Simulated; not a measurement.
Pa, DFT, PBE, PAW with the program's default frozen-core files, scalar-relativistic, run on 1 thread of Intel(R) Xeon(R) Platinum 8488C (Sapphire Rapids) on a shared host.

The cell is COD entry 1537782, as deposited and not checked against the literature; nothing was relaxed. The listed cell was then made from it by scaling, straining or moving an atom.

Command: `dft run input.yaml --threads 1 --pin off --max-ram 2048MiB --backend cpu --events-out ev --progress --plain --runs-dir out`

```yaml
crystal:
  lattice:
    - [-1.9433751146, 1.9433751146, 1.6000783938]
    - [1.9433751146, -1.9433751146, 1.6000783938]
    - [1.9433751146, 1.9433751146, -1.6000783938]
  atoms:
    - { symbol: Pa, position: [0.0, 0.0, 0.0] }
kpoints:
  mp_grid: { grid: [13, 13, 13] }
scf:
  occupations: { method: fermi_dirac, width: 0.05 }
hamiltonian:
  xc: pbe
  pseudopotentials: { kind: paw }
output:
  forces: true
  stress: true
  eigenvalues: true
  efg: { contact_densities: true }
  write_density: true
  write_potential: true
  elf: true
  volumetric_format: npy
```

(1) How large is the problem that the program sets up?

(2) Estimate the wall time and the peak memory.

Answers

(1) 196 irreducible k-points, 481 plane waves at Γ, 16 bands.

(2) 6.1 s of wall time for 6 SCF iterations, with a peak of 0.5 GiB. Times on shared machines scatter by tens of per cent.
